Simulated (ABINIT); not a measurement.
## TePt: band structure with AM05

TePt:

```
CELL_PARAMETERS angstrom
1.98157 1.14406 6.66103
-1.98157 1.14406 6.66103
0.00000 -2.28812 6.66103
ATOMIC_POSITIONS crystal
Pt 0.12967 0.12967 0.12967
Pt 0.87033 0.87033 0.87033
Te 0.40200 0.40200 0.40200
Te 0.59800 0.59800 0.59800
```

```yaml
Program: ABINIT 10.8.3 (patched build)
Task: band structure
Functional: AM05
Potentials_or_basis: JTH PAW PBE v2.0
Cutoff: 517 eV
k_mesh: 8 × 8 × 8
Occupations: fermi-dirac, width 0.05 eV
Spin: no spin polarisation
Fine-grid_cutoff: 1034.03 eV
```

* Pressure: 1.0 GPa
* Largest force: 0.434 eV/Å
* Band gap on the k mesh: none (metal or under the smearing width)
* Valence electrons inside the program's atomic spheres: Pt 8.71; Te 3.10

Forces in eV/Å, atoms in the order of the input:
```
Pt   0.000  0.000  0.434
Pt   0.000  0.000 -0.434
Te   0.000  0.000 -0.220
Te   0.000  0.000  0.220
```

Stress tensor (GPa, compression positive):
```
1.35 0.00 0.00
0.00 1.35 0.00
0.00 0.00 0.19
```

Levels at the corners of the path, in eV from the Fermi level:
```csv
point,band 12,band 13,band 14,band 15,band 16,band 17,band 18,band 19,band 20,band 21
Γ,-1.97,-1.73,0.68,0.68,0.84,1.27,2.84,2.84,4.63,6.19
L,-2.52,-2.48,-1.95,-1.86,-1.07,0.31,1.34,2.00,3.80,4.90
B1,-2.36,-2.34,-2.01,-1.27,-1.26,-0.38,1.12,3.39,3.44,7.18
```

Run time: 3.7 min on 1 thread of AMD EPYC 9R45 96-Core Processor (Zen 5), with other jobs on the host, peak memory 0.37 GiB.

Caveat: the PAW data sets were made with another functional, which shifts forces and pressure a little; spin-orbit coupling is left out, which moves the levels of the heavy elements.
